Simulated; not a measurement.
What moves the spin moment of the cell of Fe?

```yaml
crystal:
  lattice:
    - [0.00000, 1.82778, 1.82778]
    - [1.82778, 0.00000, 1.82778]
    - [1.82778, 1.82778, 0.00000]
  atoms:
    - { symbol: Fe, position: [0.00000, 0.00000, 0.00000] }
```

Structure from Materials Project entry mp-150 (possibly hypothetical), not relaxed further.

Other magnetic orders may lie lower; this is the state that the run reached.

The calculation used DFT, PBE, all-electron LAPW, scalar-relativistic.

Numerical set-up: a Γ-centred 17×17×17 k mesh, Fermi–Dirac smearing of 0.03 eV, basis error target 0.25 meV/atom, spin-polarised from start moments Fe 3 μB.

In this reference run the spin moment of the cell is 2.62 μB. Each change below is made alone, on the same k mesh, with fractional coordinates held unless an atom is moved; x, y and z are the Cartesian axes. Moments of metals move by some hundredths of a μB with the k mesh.

Task: One change shifts the spin moment of the cell by -0.10 μB. Which?
A. functional r2scan
B. volume scaled by 0.97
C. volume scaled by 1.06
D. equal xy, yz and zx engineering shear strains of -2 %

Result: B. The others give: volume scaled by 1.06, +0.05 μB; equal xy, yz and zx engineering shear strains of -2 %, -0.04 μB; functional r2scan, +0.22 μB.

Cost: 5 timed runs behind this took 22 s to 3.8 min of wall time each (median 55 s), on one thread of Arm Neoverse V1 (where recorded). Launch command of the longest: `dft run input.yaml --threads 1 --pin off --max-ram 3072MiB --backend cpu --events-out ev --progress --plain --runs-dir out`. Some hosts were shared, so the times are rough. The program was a development build.
